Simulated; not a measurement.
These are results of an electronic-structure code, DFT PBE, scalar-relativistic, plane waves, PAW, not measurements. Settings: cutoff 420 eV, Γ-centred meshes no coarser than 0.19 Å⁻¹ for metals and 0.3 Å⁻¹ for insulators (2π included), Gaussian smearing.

All energies are static (0 K, no zero-point motion). Only the structures computed here compete, so a lower one can exist. For metals, differences of a few meV/atom aren't resolved. Weakly bound directions are ill-defined at this level, which has no dispersion term (VSe2 P6_3/mmc, VSe2 P-3m1). Magnetic atoms first started from parallel or listed moments, and other orders weren't tried. The functional can misorder magnetic and non-magnetic phases.

4 distinct structures were compared, and only named types are asked about.

Q: Which is lower for VSe₂, the cadmium iodide or the 2H molybdenite structure, and by how much?

A: The 2H molybdenite structure, by 15 meV/atom. It takes 23.1 Å³/atom against 22.8.

Q: Which is lower for VSe₂, the cadmium iodide or the cubic Laves (C15) structure, and by how much?

A: The cadmium iodide structure, by 1635 meV/atom. It takes 22.8 Å³/atom against 21.4.

Q: Which is lower for VSe₂, the 2H molybdenite or the cubic Laves (C15) structure, and by how much?

A: The 2H molybdenite structure, by 1650 meV/atom. It takes 23.1 Å³/atom against 21.4.

Cost: 6 of the runs behind this (PBE cell relaxation) needed 8.2 s to 7.3 min of wall time each (median 2 min), on 1 to 2 threads of various AMD EPYC, Arm Neoverse and Intel Xeon processors (where recorded). Launch command of the longest: `dft run input.yaml --threads 1 --pin off --max-ram 2560MiB --backend cpu --events-out ev --progress --plain --runs-dir out`. Some hosts were shared with other jobs. The program was a development build.
